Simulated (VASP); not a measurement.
The system is ZrSeS.

```
CELL_PARAMETERS angstrom
3.75002 0.00000 0.00000
-1.87501 3.24762 0.00000
0.00000 0.00000 6.23482
ATOMIC_POSITIONS crystal
Zr 0.66667 0.33333 0.01251
Se 0.33333 0.66667 0.75338
S 0.00000 0.00000 0.23411
```

The cell comes from a database or a generator and needn't be the stable form of this composition.

```yaml
Program: VASP 6.6.1
Task: relaxation of cell and atoms
Functional: PBE
Dispersion: D3(BJ)
Potentials_or_basis: VASP PAW PBE potentials, release 64 (Zr_sv, Se, S)
Cutoff: 600 eV
k_mesh: 9 × 9 × 6
Occupations: gaussian, width 0.02 eV
Spin: no spin polarisation
```

At the start: pressure -1.8 GPa; volume 25.31 Å³/atom.

Q: How do energy, volume and symmetry change on relaxing?

A: Over 16 steps the energy falls by 16.3 meV/atom and the volume is 23.11 Å³/atom (-8.7 %); space group P3m1 (No. 156, to 0.05 Å).

The path:
| step | energy change (eV) | largest force (eV/Å) | pressure (GPa) | volume (Å³) |
| --- | --- | --- | --- | --- |
| 1 | 0.0000 | 0.1637 | -1.77 | 75.93 |
| 2 | -0.0085 | 0.4888 | 1.50 | 72.90 |
| 3 | -0.0127 | 0.3624 | 0.25 | 73.98 |
| 4 | -0.0214 | 0.2389 | 0.02 | 73.49 |
| 5 | -0.0244 | 0.1642 | -0.23 | 72.98 |
| 6 | -0.0320 | 0.0619 | -0.20 | 72.20 |
| 7 | -0.0404 | 0.3574 | 0.05 | 69.94 |
| 8 | -0.0449 | 0.2703 | 0.06 | 69.39 |
| 9 | -0.0465 | 0.1177 | 0.14 | 68.32 |
| 10 | -0.0471 | 0.1627 | 0.12 | 68.69 |
| 11 | -0.0483 | 0.0817 | 0.05 | 68.93 |
| 12 | -0.0485 | 0.0976 | -0.11 | 69.42 |
| 13 | -0.0488 | 0.0467 | -0.05 | 69.21 |
| 14 | -0.0489 | 0.0160 | 0.08 | 69.20 |
| 15 | -0.0489 | 0.0146 | 0.10 | 69.19 |
| 16 | -0.0490 | 0.0031 | -0.02 | 69.32 |

Final structure:
```
CELL_PARAMETERS angstrom
3.68752 0.00000 0.00000
-1.84376 3.19349 0.00000
0.00000 0.00000 5.88618
ATOMIC_POSITIONS crystal
Zr 0.66667 0.33333 0.01364
Se 0.33333 0.66667 0.73372
S 0.00000 0.00000 0.25264
```

Run time: the PBE+D3(BJ) cell relaxation behind this (3 atoms in its input) took 10 min of wall time on one MPI rank of Intel Xeon Platinum 8488C (Sapphire Rapids). Command: `mpirun -np 1 vasp_std > vasp.out`. The host was shared, so the time is rough.
